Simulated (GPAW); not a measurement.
# AlAs (Fm-3m) in GPAW: settings compared

One crystal, AlAs, is run at these levels: PBE, PBEh(alpha), PBE0; tasks: single point.

Program: GPAW 26.7.0. These are calculated values, not measurements. Logs are shortened: lines on timing, memory, paths and dates and some standing lists are left out, and cuts for length are marked. The log counts tension as positive stress, the text compression.

### 1 The structure

The structure is cubic, space group Fm-3m (No. 225). The conventional cell has a = 5.297 Å, b = 5.297 Å, c = 5.297 Å, α = 90.00°, β = 90.00°, γ = 90.00°. Around As (site symmetry m-3m) lie 6 Al at 2.65 Å. Around Al (site symmetry m-3m) lie 6 As at 2.65 Å.

Measurements of this composition are mostly on another form, of space group No. 216.

### 2 Single point, PBE

run.py

```python
from ase import Atoms
from ase.dft.bandgap import bandgap
from ase.io import write
from ase.units import GPa
from ase.parallel import parprint
from gpaw import GPAW, PW

atoms = Atoms(['As', 'Al'],
              cell=[[0.0, 2.648456, 2.648456],
                    [2.648456, 0.0, 2.648456],
                    [2.648456, 2.648456, 0.0]],
              scaled_positions=[[0.0, 0.0, 0.0],
                                [0.5, 0.5, 0.5]],
              pbc=True)

calc = GPAW(mode=PW(450),
            xc='PBE',
            kpts={'size': (4, 4, 4), 'gamma': True},
            occupations={'name': 'fermi-dirac', 'width': 0.05},
            nbands=9,
            convergence={'density': 1e-05, 'energy': 1e-05},
            maxiter=60,
            txt='gpaw.txt')
atoms.calc = calc
energy = atoms.get_potential_energy()
forces = atoms.get_forces()
stress = atoms.get_stress()
calc.write('gs.gpw')
write('result.traj', atoms)
parprint(f'Energy: {energy:.6f} eV')
parprint('Forces (eV/A):')
parprint(forces.round(4))
parprint('Stress (GPa):', (stress / GPa).round(3))
parprint('Fermi level:', round(calc.get_fermi_level(), 4), 'eV')
parprint(f'Gap: {bandgap(calc)[0]:.4f} eV, direct: {bandgap(calc, direct=True)[0]:.4f} eV')
```

Potentials or basis: GPAW PAW data sets (gpaw-data 1.2.1), pw.

Started as:

```bash
> OMP_NUM_THREADS=1 mpirun -n 4 gpaw python run.py
```

gpaw.txt:

```text
__  _  _
 | _ |_)|_||  |
 |__||  | ||/\| - 26.7.0

Input parameters:
  mode=PW(ecut=450.00000000000006),
  convergence={'density': 1e-05, 'energy': 1e-05},
  kpts=MonkhorstPack(size=(4, 4, 4), gamma=True),
  maxiter=60,
  nbands=9,
  occupations=Occupations(name='fermi-dirac', width=0.05),
  xc=XC(name='PBE')

Diagonalizing LCAO Hamiltonian
Converting LCAO to pw mode

               Al

       As

Atoms  # Å, Bohr magnetons
|   | symbol |        x |        y |        z |    initial magnetic moments |
|---|--------|----------|----------|----------|-----------------------------|
| 0 |     As | 0.000000 | 0.000000 | 0.000000 | ( 0.0000,  0.0000,  0.0000) |
| 1 |     Al | 2.648456 | 2.648456 | 2.648456 | ( 0.0000,  0.0000,  0.0000) |

Unit cell  # Å
| periodic |        x |        y |        z |  lengths |    angles |
|----------|----------|----------|----------|----------|-----------|
|      yes | 0.000000 | 2.648456 | 2.648456 | 3.745482 | 60.000000 |
|      yes | 2.648456 | 0.000000 | 2.648456 | 3.745482 | 60.000000 |
|      yes | 2.648456 | 2.648456 | 0.000000 | 3.745482 | 60.000000 |

Number of symmetries: 48
Symmetry operations  # r_c * U_cc + t_c -> r_c
|    | kind |            matrix            |
|----|------|------------------------------|
|  0 |  σ   |  1, 0, 0,  1, 0,-1,  1,-1, 0 |
|  1 |  C2  |  1, 0, 0,  1,-1, 0,  1, 0,-1 |
|  2 |  E   |  1, 0, 0,  0, 1, 0,  0, 0, 1 |
|  3 |  σ   |  1, 0, 0,  0, 0, 1,  0, 1, 0 |
|  4 |  C4  |  1, 0,-1,  1, 0, 0,  1,-1, 0 |
|  5 |  S6  |  1, 0,-1,  1,-1, 0,  1, 0, 0 |
|  6 |  σ   |  1, 0,-1,  0, 1,-1,  0, 0,-1 |
|  7 |  C3  |  1, 0,-1,  0, 0,-1,  0, 1,-1 |
|  8 |  S6  |  1,-1, 0,  1, 0, 0,  1, 0,-1 |
|  9 |  C4  |  1,-1, 0,  1, 0,-1,  1, 0, 0 |
| 10 |  C3  |  1,-1, 0,  0,-1, 1,  0,-1, 0 |
| 11 |  σ   |  1,-1, 0,  0,-1, 0,  0,-1, 1 |
| 12 |  σ   |  0, 1, 0,  1, 0, 0,  0, 0, 1 |
| 13 |  C4  |  0, 1, 0,  0, 1,-1, -1, 1, 0 |
| 14 |  C3  |  0, 1, 0,  0, 0, 1,  1, 0, 0 |
| 15 |  S6  |  0, 1, 0, -1, 1, 0,  0, 1,-1 |
| 16 |  C2  |  0, 1,-1,  1, 0,-1,  0, 0,-1 |
| 17 |  σ   |  0, 1,-1,  0, 1, 0, -1, 1, 0 |
| 18 |  S4  |  0, 1,-1,  0, 0,-1,  1, 0,-1 |
| 19 |  C4  |  0, 1,-1, -1, 1, 0,  0, 1, 0 |
| 20 |  C3  |  0, 0, 1,  1, 0, 0,  0, 1, 0 |
| 21 |  σ   |  0, 0, 1,  0, 1, 0,  1, 0, 0 |
| 22 |  S6  |  0, 0, 1,  0,-1, 1, -1, 0, 1 |
| 23 |  C4  |  0, 0, 1, -1, 0, 1,  0,-1, 1 |
| 24 |  S4  |  0, 0,-1,  1, 0,-1,  0, 1,-1 |
| 25 |  C3  |  0, 0,-1,  0, 1,-1,  1, 0,-1 |
| 26 |  C2  |  0, 0,-1,  0,-1, 0, -1, 0, 0 |
| 27 |  S6  |  0, 0,-1, -1, 0, 0,  0,-1, 0 |
| 28 |  S4  |  0,-1, 1,  1,-1, 0,  0,-1, 0 |
| 29 |  C4  |  0,-1, 1,  0, 0, 1, -1, 0, 1 |
| 30 |  C2  |  0,-1, 1,  0,-1, 0,  1,-1, 0 |
| 31 |  σ   |  0,-1, 1, -1, 0, 1,  0, 0, 1 |
| 32 |  C3  |  0,-1, 0,  1,-1, 0,  0,-1, 1 |
| 33 |  S6  |  0,-1, 0,  0, 0,-1, -1, 0, 0 |
| 34 |  S4  |  0,-1, 0,  0,-1, 1,  1,-1, 0 |
| 35 |  C2  |  0,-1, 0, -1, 0, 0,  0, 0,-1 |
| 36 |  C2  | -1, 1, 0,  0, 1, 0,  0, 1,-1 |
| 37 |  S6  | -1, 1, 0,  0, 1,-1,  0, 1, 0 |
| 38 |  S4  | -1, 1, 0, -1, 0, 1, -1, 0, 0 |
| 39 |  C3  | -1, 1, 0, -1, 0, 0, -1, 0, 1 |
| 40 |  S6  | -1, 0, 1,  0, 0, 1,  0,-1, 1 |
| 41 |  C2  | -1, 0, 1,  0,-1, 1,  0, 0, 1 |
| 42 |  C3  | -1, 0, 1, -1, 1, 0, -1, 0, 0 |
| 43 |  S4  | -1, 0, 1, -1, 0, 0, -1, 1, 0 |
| 44 |  C2  | -1, 0, 0,  0, 0,-1,  0,-1, 0 |
| 45 |  i   | -1, 0, 0,  0,-1, 0,  0, 0,-1 |
| 46 |  σ   | -1, 0, 0, -1, 1, 0, -1, 0, 1 |
| 47 |  C2  | -1, 0, 0, -1, 0, 1, -1, 1, 0 |

BZ-sampling:
  Number of BZ points: 64
  Number of IBZ points: 8

  Monkhorst-Pack size: [4, 4, 4]
  Monkhorst-Pack shift: [0.125, 0.125, 0.125]

K-points  # in reciprocal-cell coordinates
|   |                                coordinates |     weight |
|---|--------------------------------------------|------------|
| 0 | (  0.00000000,   0.00000000,   0.00000000) | 0.01562500 |
| 1 | (  0.25000000,   0.25000000,   0.00000000) | 0.09375000 |
| 2 | (  0.25000000,   0.25000000,   0.25000000) | 0.12500000 |
| 3 | (  0.50000000,   0.25000000,  -0.25000000) | 0.09375000 |
| 4 | (  0.50000000,   0.25000000,   0.25000000) | 0.18750000 |
| 5 | (  0.50000000,   0.50000000,   0.00000000) | 0.04687500 |
| 6 | (  0.50000000,   0.50000000,   0.25000000) | 0.37500000 |
| 7 | (  0.50000000,   0.50000000,   0.50000000) | 0.06250000 |

Plane wave coefficients: 821
Cutoff: 450.00000000000006 eV

Spin-components: 1 (collinear spins)
Bands:           9
Projectors:      10
Spin-degeneracy: 2
Datatype:        complex128

Parallelization:
  kpt:    4
  domain: 1
  band:   1

Density:
  Valence electrons: 8.0
  Components: 1
  Grid points: [20 20 20]
  Charge: 0.0  # |e|

Potential:
  Grid points: [20 20 20]

species:
  As:
    name:    Arsenic
    Z:       33.0
    valence: 5
    core:    28
    charge:  0.0  # [|e|]
    compensation charges:
      type: gauss
      rc: 0.33  # [Å]
      lmax: 2
    cutoffs:
      filter: 1.87  # [Å]
      core: 2.96  # [Å]
    projectors
    | kind |    occ | energy [eV] | rcut [Å] |
    |------|--------|-------------|----------|
    |   4s |  2.000 |     -14.487 |    1.058 |
    |   4p |  3.000 |      -5.196 |    1.058 |
    |    s |        |      12.725 |    1.058 |
    |    p |        |      22.016 |    1.058 |
    |    d |        |       0.000 |    1.058 |

    Using partial waves for As as LCAO basis

  Al:
    name:    Aluminium
    Z:       13.0
    valence: 3
    core:    10
    charge:  0.0  # [|e|]
    compensation charges:
      type: gauss
      rc: 0.34  # [Å]
      lmax: 2
    cutoffs:
      filter: 1.91  # [Å]
      core: 2.36  # [Å]
    projectors
    | kind |    occ | energy [eV] | rcut [Å] |
    |------|--------|-------------|----------|
    |   3s |  2.000 |      -7.753 |    1.085 |
    |   3p |  1.000 |      -2.712 |    1.085 |
    |    s |        |      19.459 |    1.085 |
    |    p |        |      24.499 |    1.085 |
    |    d |        |       0.000 |    1.085 |

    Using partial waves for Al as LCAO basis

Reference energy: -68106.396865  # eV

eigensolver:
  PPCG
  Converge bands: occupied
  niter=2

density mixing:
  MSR1-Mixer
  Pratt-step length: 0.05
  Maximum mixing coefficient: 0.75
  Old densities: 10
  SVD Regularization: 0.005
  Good broyden scale: 1.0
  Trust region scale: 1.0
  Backstep threshold: 4.0
  History deletion threshold: 6.0
  Fourier metric: weight=20.0, sigma=0.015

occupation numbers:
  Fermi-Dirac:
    width: 0.0500  # eV

poisson solver:
  ecut: 3600.0000000000005  # eV

xc functional:
  name: PBE with 2 nearest neighbor stencil

convergence criteria:
- Maximum integral of absolute [dens]ity change: 1e-05 electrons / valence electron
- Maximum [total energy] change in last 3 cyles: 1e-05 eV / valence electron
- Maximum integral of absolute [eigenst]ate change: 4e-08 eV^2 / valence electron
maximum number of iterations: 60

SCF iterations
|iter     | |      energy | eigst |  dens |
|---------|-|-------------|-------|-------|
|iter:   1| |   -8.647109 | -0.60 |       |
|iter:   2| |   -8.621060 | -3.04 | -0.91 |
|iter:   3| |   -8.517782 | -2.18 | -0.95 |
|iter:   4| |   -8.521321 | -4.19 | -1.58 |
|iter:   5| |   -8.522005 | -4.80 | -2.00 |
|iter:   6| |   -8.522007 | -6.51 | -3.09 |
|iter:   7| |   -8.522008c| -8.11c| -3.83 |
|iter:   8| |   -8.522008c| -8.40c| -4.76 |
|iter:   9| |   -8.522008c| -8.80c| -5.26c|

Converged in 9 steps
Energy contributions relative to reference atoms: (reference = -68106.396865)

Energy contributions:
  Kinetic:          13.036003
  Coulomb:         -10.292020
  Zero:             -0.012580
  External:          0.000000
  Xc:              -11.251430
  Entropy:          -0.003960
  Spinorbit:         0.000000
  ----------------------------
  Free energy:      -8.523988
  Extrapolated:     -8.522008

dipole moment: (-17.521615, -17.521615, -17.521615)  # |e|*Ang

Fermi level: 6.960
Eigenvalues  # (at kpt = [0.000, 0.000, 0.000])
| band index |      eig [eV] | occ [0-2] |
|------------|---------------|-----------|
|          0 |        -6.262 |     2.000 |
|          1 |         7.075 |     0.182 |
|          2 |         7.075 |     0.182 |
|          3 |         7.075 |     0.182 |
|          4 |         8.616 |     0.000 |
|          5 |        12.825 |     0.000 |
|          6 |        12.825 |     0.000 |
|          7 |        14.890 |     0.000 |
|          8 |        14.890 |     0.000 |

No gap
No difference between direct/indirect transitions

Forces  # eV/Ang
|       x |        y |        z |
|---------|----------|----------|
| 0.00000 | -0.00000 | -0.00000 |  # As   0
| 0.00000 | -0.00000 |  0.00000 |  # Al   1

Stress tensor  # eV/Ang^3
|         x |         y |         z |
|-----------|-----------|-----------|
| -0.003115 |  0.000000 |  0.000000 |
|  0.000000 | -0.003115 |  0.000000 |
|  0.000000 |  0.000000 | -0.003115 |

# Writing to gs.gpw (mode='')
```

Wall time 3.8 s (4 MPI ranks of Arm Neoverse V1, shared host); peak memory 0.15 GiB.

What came out:

| Item | Value |
| --- | --- |
| Free energy | -8.5240 eV |
| Pressure | 0.5 GPa |
| Band gap on the k mesh | none (metal or under the smearing width) |

Levels at points of the mesh, in eV from the Fermi level:
```csv
k point,band 1,band 2,band 3,band 4,band 5,band 6
"(0.00, 0.00, 0.00)",-13.22,0.12,0.12,0.12,1.66,5.86
"(0.50, 0.50, 0.00)",-10.27,-5.88,-2.70,-2.70,-2.26,2.27
"(0.50, 0.50, 0.50)",-10.94,-7.36,-0.37,-0.37,2.74,2.94
```

Caveat: the k mesh is coarse (spacing up to 0.51 Å⁻¹), so the values aren't converged; the cutoff is short for stress and forces, so pressures can be off by a GPa or more.

### 3 Single point, PBEh(alpha)

Edit run.py of step 2 so:

```diff
@@ -3,3 +3,2 @@
 from ase.io import write
-from ase.units import GPa
 from ase.parallel import parprint
@@ -16,3 +15,3 @@
 calc = GPAW(mode=PW(450),
-            xc='PBE',
+            xc={'name': '0.900_GGA_X_PBE+1.0_GGA_C_PBE', 'fraction': 0.1, 'omega': 0.0, 'backend': 'pw'},
             kpts={'size': (4, 4, 4), 'gamma': True},
@@ -25,4 +24,2 @@
 energy = atoms.get_potential_energy()
-forces = atoms.get_forces()
-stress = atoms.get_stress()
 calc.write('gs.gpw')
@@ -30,5 +27,2 @@
 parprint(f'Energy: {energy:.6f} eV')
-parprint('Forces (eV/A):')
-parprint(forces.round(4))
-parprint('Stress (GPa):', (stress / GPa).round(3))
 parprint('Fermi level:', round(calc.get_fermi_level(), 4), 'eV')
```

Potentials or basis: GPAW PAW data sets (gpaw-data 1.2.1), pw.

Started as:

```bash
> OMP_NUM_THREADS=1 mpirun -n 4 gpaw python run.py
```

Wall time 1.9 min (4 MPI ranks of Arm Neoverse V1, shared host); peak memory 0.17 GiB.

Results (log left out):

```yaml
Free_energy: -9.2054 eV
Band_gap_on_the_k_mesh: none (metal or under the smearing width)
```

Levels at points of the mesh, in eV from the Fermi level:
| k point | band 2 | band 3 | band 4 | band 5 | band 6 |
| --- | --- | --- | --- | --- | --- |
| (0.00, 0.00, 0.00) | 0.23 | 0.23 | 0.23 | 2.11 | 6.33 |
| (0.50, 0.50, 0.00) | -6.28 | -2.94 | -2.94 | -2.27 | 2.66 |
| (0.50, 0.50, 0.50) | -7.83 | -0.51 | -0.51 | 3.18 | 3.36 |

Caveat: the k mesh is coarse (spacing up to 0.51 Å⁻¹), so the values aren't converged; exact exchange converges slowly with the k mesh, and this mesh is small; the PAW data sets were made with another functional, which shifts forces and pressure a little.

### 4 Single point, PBEh(alpha)

Edit run.py of step 3 so:

```diff
@@ -15,3 +15,3 @@
 calc = GPAW(mode=PW(450),
-            xc={'name': '0.900_GGA_X_PBE+1.0_GGA_C_PBE', 'fraction': 0.1, 'omega': 0.0, 'backend': 'pw'},
+            xc={'name': '0.800_GGA_X_PBE+1.0_GGA_C_PBE', 'fraction': 0.2, 'omega': 0.0, 'backend': 'pw'},
             kpts={'size': (4, 4, 4), 'gamma': True},
```

Started as:

```bash
> OMP_NUM_THREADS=1 mpirun -n 4 gpaw python run.py
```

Wall time 2.4 min (4 MPI ranks of Arm Neoverse V1, shared host); peak memory 0.17 GiB.

Results (log left out):

| Item | Value |
| --- | --- |
| Free energy | -9.9013 eV |
| Band gap on the k mesh | none (metal or under the smearing width) |

Levels at points of the mesh, in eV from the Fermi level:
| k point | band 1 | band 2 | band 3 | band 4 | band 5 | band 6 |
| --- | --- | --- | --- | --- | --- | --- |
| (0.00, 0.00, 0.00) | -14.65 | 0.34 | 0.34 | 0.34 | 2.58 | 6.80 |
| (0.50, 0.50, 0.00) | -11.41 | -6.68 | -3.19 | -3.19 | -2.25 | 3.06 |
| (0.50, 0.50, 0.50) | -12.15 | -8.29 | -0.65 | -0.65 | 3.62 | 3.78 |

Caveat: the k mesh is coarse (spacing up to 0.51 Å⁻¹), so the values aren't converged; exact exchange converges slowly with the k mesh, and this mesh is small; the PAW data sets were made with another functional, which shifts forces and pressure a little.

### 5 Single point, PBE0

Edit run.py of step 4 so:

```diff
@@ -15,3 +15,3 @@
 calc = GPAW(mode=PW(450),
-            xc={'name': '0.800_GGA_X_PBE+1.0_GGA_C_PBE', 'fraction': 0.2, 'omega': 0.0, 'backend': 'pw'},
+            xc={'name': '0.750_GGA_X_PBE+1.0_GGA_C_PBE', 'fraction': 0.25, 'omega': 0.0, 'backend': 'pw'},
             kpts={'size': (4, 4, 4), 'gamma': True},
@@ -24,2 +24,3 @@
 energy = atoms.get_potential_energy()
+forces = atoms.get_forces()
 calc.write('gs.gpw')
@@ -27,2 +28,4 @@
 parprint(f'Energy: {energy:.6f} eV')
+parprint('Forces (eV/A):')
+parprint(forces.round(4))
 parprint('Fermi level:', round(calc.get_fermi_level(), 4), 'eV')
```

Potentials or basis: GPAW PAW data sets (gpaw-data 1.2.1), pw.

Started as:

```bash
> OMP_NUM_THREADS=1 mpirun -n 4 gpaw python run.py
```

gpaw.txt:

```text
__  _  _
 | _ |_)|_||  |
 |__||  | ||/\| - 26.7.0

Input parameters:
  mode=PW(ecut=450.00000000000006),
  convergence={'density': 1e-05, 'energy': 1e-05},
  kpts=MonkhorstPack(size=(4, 4, 4), gamma=True),
  maxiter=60,
  nbands=9,
  occupations=Occupations(name='fermi-dirac', width=0.05),
  xc=XC(name='0.750_GGA_X_PBE+1.0_GGA_C_PBE', fraction=0.25, omega=0.0, backend='pw')

Diagonalizing LCAO Hamiltonian
Converting LCAO to pw mode

               Al

       As

Atoms  # Å, Bohr magnetons
|   | symbol |        x |        y |        z |    initial magnetic moments |
|---|--------|----------|----------|----------|-----------------------------|
| 0 |     As | 0.000000 | 0.000000 | 0.000000 | ( 0.0000,  0.0000,  0.0000) |
| 1 |     Al | 2.648456 | 2.648456 | 2.648456 | ( 0.0000,  0.0000,  0.0000) |

Unit cell  # Å
| periodic |        x |        y |        z |  lengths |    angles |
|----------|----------|----------|----------|----------|-----------|
|      yes | 0.000000 | 2.648456 | 2.648456 | 3.745482 | 60.000000 |
|      yes | 2.648456 | 0.000000 | 2.648456 | 3.745482 | 60.000000 |
|      yes | 2.648456 | 2.648456 | 0.000000 | 3.745482 | 60.000000 |

Number of symmetries: 48
Symmetry operations  # r_c * U_cc + t_c -> r_c
|    | kind |            matrix            |
|----|------|------------------------------|
|  0 |  σ   |  1, 0, 0,  1, 0,-1,  1,-1, 0 |
|  1 |  C2  |  1, 0, 0,  1,-1, 0,  1, 0,-1 |
|  2 |  E   |  1, 0, 0,  0, 1, 0,  0, 0, 1 |
|  3 |  σ   |  1, 0, 0,  0, 0, 1,  0, 1, 0 |
|  4 |  C4  |  1, 0,-1,  1, 0, 0,  1,-1, 0 |
|  5 |  S6  |  1, 0,-1,  1,-1, 0,  1, 0, 0 |
[... 167 lines left out ...]
maximum number of iterations: 60

IBZ(<points: 8, symmetries: 48>)
Occupied bands: 5
SCF iterations
|iter     | |      energy | eigst |  dens |
|---------|-|-------------|-------|-------|
|iter:   1| | -693.459579 | -0.50 |       |
|iter:   2| |  -10.364839 | -0.72 | -0.72 |
|iter:   3| |  -10.342255 | -2.19 | -0.86 |
|iter:   4| |  -10.258857 | -2.77 | -0.99 |
|iter:   5| |  -10.250813 | -2.89 | -1.28 |
|iter:   6| |  -10.255185 | -4.08 | -1.86 |
|iter:   7| |  -10.254857 | -3.69 | -1.94 |
|iter:   8| |  -10.254246 | -4.89 | -2.10 |
|iter:   9| |  -10.254236 | -5.80 | -2.46 |
|iter:  10| |  -10.254003 | -5.27 | -2.50 |
|iter:  11| |  -10.253961 | -5.28 | -2.83 |
|iter:  12| |  -10.253967c| -6.56 | -3.58 |
|iter:  13| |  -10.253967c| -7.32 | -3.77 |
|iter:  14| |  -10.253967c| -9.63c| -4.57 |
|iter:  15| |  -10.253967c| -9.16c| -4.73 |
|iter:  16| |  -10.253967c|-11.35c| -5.45c|

Converged in 16 steps
Energy contributions relative to reference atoms: (reference = -68106.396865)

Energy contributions:
  Kinetic:           4.281666
  Coulomb:          -1.872045
  Zero:             -0.136487
  External:          0.000000
  Xc:              671.477950
  Entropy:          -0.000031
  Spinorbit:         0.000000
  Hybrid_Xc_Cc:      -665.059683
  Hybrid_Xc_Vc:        -4.759276
  Hybrid_Xc_Vv:       -14.186076
  ----------------------------
  Free energy:     -10.253983
  Extrapolated:    -10.253967

dipole moment: (-17.461417, -17.461417, -17.461417)  # |e|*Ang

Fermi level: 6.573
Eigenvalues  # (at kpt = [0.000, 0.000, 0.000])
| band index |      eig [eV] | occ [0-2] |
|------------|---------------|-----------|
|          0 |        -8.428 |     2.000 |
|          1 |         6.972 |     0.001 |
|          2 |         6.972 |     0.001 |
|          3 |         6.972 |     0.001 |
|          4 |         9.393 |     0.000 |
|          5 |        13.605 |     0.000 |
|          6 |        13.605 |     0.000 |
|          7 |        13.605 |     0.000 |
|          8 |        16.062 |     0.000 |

No gap
No difference between direct/indirect transitions

Forces  # eV/Ang
|        x |        y |        z |
|----------|----------|----------|
|  0.00000 | -0.00000 | -0.00000 |  # As   0
| -0.00000 |  0.00000 |  0.00000 |  # Al   1

# Writing to gs.gpw (mode='')
```

stdout:

```text
Energy: -10.253967 eV
Forces (eV/A):
[[ 0. -0. -0.]
 [-0.  0.  0.]]
Fermi level: 6.5728 eV
Gap: 0.0000 eV, direct: 0.0000 eV
```

Run time: 2.5 min. Hardware: 4 MPI ranks of Arm Neoverse V1, shared host; peak memory 0.17 GiB.

Results:

```
Free energy            : -10.2540 eV
Band gap on the k mesh : none (metal or under the smearing width)
```

Caveat: the k mesh is coarse (spacing up to 0.51 Å⁻¹), so the values aren't converged, least of all with exact exchange; exact exchange converges slowly with the k mesh, and this mesh is small; the PAW data sets were made with another functional, which shifts forces and pressure a little.

### 6 The runs side by side

| level | exact-exchange share | gap on the mesh (eV) |
| --- | --- | --- |
| PBE | - | none |
| PBEh(alpha) | 0.1 | none |
| PBEh(alpha) | 0.2 | none |
| PBE0 | 0.25 | none |

Alike in all rows: task single point; potentials or basis GPAW PAW data sets (gpaw-data 1.2.1), pw; no spin polarisation; cell as given; k mesh 4 × 4 × 4; cutoff (eV) 450; smearing fermi-dirac 0.05 eV; the mesh is coarse, so values aren't converged.

Caveats: all runs use coarse meshes; exact exchange converges slowly with the k mesh, and this mesh is small (some runs); the PAW data sets were made with another functional, which shifts forces and pressure a little (some runs); the cutoff is short for stress and forces, so pressures can be off by a GPa or more (some runs).

Total energies depend on the potentials used, so only differences within one code and one set of settings carry meaning.
